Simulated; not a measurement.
# Si on a Ti site in BaTiO3

All numbers are calculated (PBE, no spin polarisation, no spin-orbit coupling; PAW set soft_2, 420 eV, k-mesh 2×2×2 shifted by half a step), not measured.

The relaxed host crystal (Kohn–Sham gap 2.39 eV):

```
Ba Ti O
1.0
     3.97250    0.00000    0.00000
     0.00000    2.89044    2.91539
     0.00000   -2.89044    2.91539
Ba Ti O
1 1 3
Direct
  0.00000 0.00828 0.00828
  0.50000 0.52446 0.52446
  0.50000 0.97317 0.48994
  0.50000 0.48994 0.97317
  0.00000 0.48406 0.48406
```

Supercell of 30 atoms, rows of the matrix [[-1,-1,-1],[1,-1,-1],[0,-2,1]] times the cell vectors; Si on a Ti site at (0.500, 0.524, 0.524) in fractions of the cell above. Atoms are relaxed at the host's cell. The cell loses 1 of its 6 Ti, so this is a heavily doped crystal.

Distances from the Si atom (Å), by shell of the perfect crystal:

| shell | perfect crystal | relaxed, charge 0 |
| --- | --- | --- |
| 2 O | 1.85 | 1.67 |
| 2 O | 2.00 | 1.73 |
| 2 O | 2.27 | 2.72 |

| charge | gap of the cell on the mesh (eV) | carriers |
| --- | --- | --- |
| 0 | 2.50 | none in the bands |

On this mesh the host's own supercell has a gap of 2.59 eV.

Formation energy of the neutral defect: 2.52 eV, taking atoms from and to the elements' standard states (no corrections for gases), so it belongs to those chemical potentials alone.

Caveats: semilocal functionals make gaps too small, which shifts levels too; small supercell, so energies and levels can be off by tenths of an eV; the atoms kept the symmetry of the start, so a distorted state could lie lower.

Silicon does not settle into the octahedral cage that titanium leaves. It draws in four of the six oxygens, to 1.67 and 1.73 Å, while the remaining pair recedes to 2.72 Å, too far for a real bond. This exaggerates the off-centring already present in the host, but the origin differs: Ti⁴⁺ shifts through mixing of its empty 3d states with O 2p, whereas Si⁴⁺ is simply too small for the site and favours a few short, strongly covalent sp bonds.

Because Si and Ti are both tetravalent, the substitution needs no compensating charge, which fits the absence of carriers and a gap close to the host's. The energy cost therefore probably reflects misfit and lost bonding rather than charge imbalance. Referring both elements to their dioxides would change it only modestly, since the two oxides have similar formation enthalpies per cation. A substantial cost is in line with the known poor solubility of silica in barium titanate, where it tends to form separate silicate phases.

Cost: 4 of the runs behind this (inputs of 5 to 30 atoms) needed 4 to 40 s of wall time each, on 8 threads of Intel Xeon Platinum 8259CL (Skylake/Cascade Lake). Of these: PBE single point (30 atoms), 4 s; PBE cell relaxation (5 atoms), 15 s; PBE relaxation (30 atoms), 40 s. Launch command: `dft run input.yaml --threads 8 --pin off --max-ram 16384MiB --backend cpu --events-out ev --progress --plain --runs-dir out`. This isn't a like-for-like benchmark. The machines were shared with other jobs. The program was a development build.
